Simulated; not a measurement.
**Collinear states of RbMnBi**

Method: DFT PBE, scalar-relativistic, plane waves, PAW.

```xyz
6
Lattice="4.8710 0.0000 0.0000 0.0000 4.8710 0.0000 0.0000 0.0000 8.8324" Properties=species:S:1:pos:R:3 pbc="T T T"
Rb    0.0000    2.4355    3.0280
Rb    2.4355    0.0000    5.8045
Mn    0.0000    0.0000    0.0000
Mn    2.4355    2.4355    0.0000
Bi    0.0000    2.4355    7.2317
Bi    2.4355    0.0000    1.6008
```

* plane-wave cutoff: 420 eV
* Γ-centred k-mesh: 8×8×4
* occupation rule: Gaussian smearing, 0.1 eV
* list of starting moments (μB, in atom order): 0 0 4 4 0 0
* check for lower electronic states after the SCF: off

Signs run over the atoms with starting moments. The large starts are 0 0 5 5 0 0 μB. The small starts are 0 0 0.5 0.5 0 0 μB. Site moments are spin moments in atom-centred spheres that scale with the neighbour distance. The states are those that the runs reached from these starts; a lower one can exist.

Starts tried: no spin; ferromagnetic; large parallel starting moments; antiferromagnetic in the cell, signs +-; small parallel starting moments. Which state comes out lowest, and what are the moments?

The lowest state is antiferromagnetic, reached from the start “antiferromagnetic in the cell, signs +-”, with site moments (μB) Mn +4.14, Mn -4.14.

| start | ends | energy above lowest (meV/atom) | site moments (μB) | gap on mesh (eV) | P (GPa) |
| --- | --- | --- | --- | --- | --- |
| no spin | non-magnetic | 689 | none over 0.05 | metal | -5.7 |
| ferromagnetic | ferromagnetic | 92.0 | Mn +4.23 (×2) | metal | 0.0 |
| large parallel starting moments | ferromagnetic | 92.0 | Mn +4.23 (×2) | metal | 0.0 |
| antiferromagnetic in the cell, signs +- | antiferromagnetic | 0.00 | Mn +4.14, Mn -4.14 | 0.40 | -0.8 |
| small parallel starting moments | ferromagnetic | 92.0 | Mn +4.23 (×2) | metal | 0.0 |

Cost: 5 runs of about 7.1 core-minutes in all, on Arm Neoverse V2 (shared hosts).